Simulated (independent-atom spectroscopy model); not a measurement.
**Data sheet for Ag₃Sn from an independent-atom model**

Density 9.933 g/cm³ (from a cell in the Crystallography Open Database); formula mass 442 g/mol; mass fractions Ag 73.2 %, Sn 26.8 %.

**Photon attenuation.** Mixture-rule values, computed from tabulated elemental coefficients (Elam et al. 2002): photoabsorption, coherent and incoherent scattering.

```
hν (keV)  μ/ρ (cm²/g)  half-value layer (mm)  photo (%)  coherent (%)  incoherent (%)
       5        767.8               0.000909       99.4           0.6             0.0
      15        41.77                 0.0167       95.7           4.1             0.2
      20        19.19                 0.0364       93.4           6.2             0.5
    30.5        36.39                 0.0192       97.9           1.8             0.3
      40        17.79                 0.0392       96.9           2.4             0.6
    52.6        8.536                 0.0818       95.3           3.3             1.4
   59.54        6.107                  0.114       94.3           3.8             1.9
     100        1.525                  0.458       86.3           6.2             7.5
   122.1       0.9171                  0.761       80.6           7.2            12.2
     761      0.06951                   10.0        7.6           2.9            89.4
```

**Photoelectron survey.** Simulated without chemical shifts from Dirac-Slater cross sections, dipole angular factors and TPP-2M paths; analyser transmission is flat. The TPP-2M gap parameter is set to 0, which shortens the paths if the solid is an insulator. Listed are full shells bound by more than 14 eV, with kinetic energy above 150 eV and area above 1 % of the strongest (a doublet is listed only if both partners pass the cuts on binding and kinetic energy, and then whole if its stronger partner passes 1 %); Auger lines and the 2s levels of N, O and F are left out, and shallow levels are bands in real solids.

Conditions: photon energy 1486.7 eV, 60° between source and analyser.

| binding energy (eV) | assignment | relative intensity |
| --- | --- | --- |
| 23.9 | Sn 4d5/2 | 6.2 |
| 24.9 | Sn 4d3/2 | 4.3 |
| 58.3 | Ag 4p3/2 | 16.0 |
| 63.7 | Ag 4p1/2 | 8.2 |
| 83.6 | Sn 4p | 10.3 |
| 97.0 | Ag 4s | 7.6 |
| 137.1 | Sn 4s | 3.0 |
| 368.3 | Ag 3d5/2 | 100.0 |
| 374.0 | Ag 3d3/2 | 68.8 |
| 484.9 | Sn 3d5/2 | 42.4 |
| 493.2 | Sn 3d3/2 | 29.2 |
| 573.0 | Ag 3p3/2 | 68.5 |
| 603.8 | Ag 3p1/2 | 33.2 |
| 714.6 | Sn 3p3/2 | 23.4 |
| 719.0 | Ag 3s | 22.8 |
| 756.5 | Sn 3p1/2 | 11.0 |
| 884.7 | Sn 3s | 7.1 |

**X-ray optical constants.** With n = 1 − δ + iβ, δ and β are computed by summing Henke factors over the formula unit; they are rough near edges. The attenuation length counts photoabsorption alone, and no critical angle is given where β exceeds 0.3 δ.

| hν (eV) | δ | β | attenuation length (μm) | critical angle (°) |
| --- | --- | --- | --- | --- |
| 277 | 7.125e-03 | 2.485e-03 | 0.143 | – |
| 291 | 6.363e-03 | 2.255e-03 | 0.150 | – |
| 321 | 4.918e-03 | 1.809e-03 | 0.170 | – |
| 392.4 | 1.451e-03 | 1.911e-03 | 0.132 | – |
| 1200 | 1.064e-03 | 4.001e-04 | 0.206 | – |
| 1486.7 | 7.124e-04 | 1.980e-04 | 0.335 | 2.16 |
| 1740 | 5.235e-04 | 1.163e-04 | 0.488 | 1.85 |
| 2984.3 | 1.660e-04 | 1.789e-05 | 1.85 | 1.04 |
| 4740 | 7.475e-05 | 1.791e-05 | 1.16 | 0.701 |

The total electron density is 2.58 per Å³.

**Electron mean free paths.** Calculated: TPP-2M for λ, Dirac partial waves of free atoms for elastic scattering, and the effective attenuation length L = λ(1 − 0.738 ω), ω being the single-scattering albedo. The TPP-2M gap parameter is set to 0, which shortens the paths if the solid is an insulator. Both formulas are extrapolated above 2 keV.

TPP-2M valence count per formula unit: 37; free-electron plasmon energy 26.3 eV.

```
energy (eV)  inelastic λ (nm)  elastic (nm)  transport (nm)  albedo  attenuation length (nm)
        200             0.562         0.381            1.01   0.357                    0.414
        238             0.613         0.411            1.09   0.360                    0.450
        300             0.698         0.455            1.21   0.367                    0.509
       1200              1.80         0.877            4.29   0.296                     1.41
       1330              1.95         0.921            4.85   0.287                     1.54
       1400              2.03         0.944            5.16   0.282                     1.60
       3000              3.69          1.39            13.9   0.210                     3.12
      10000              9.96          2.82            80.9   0.110                     9.15
```
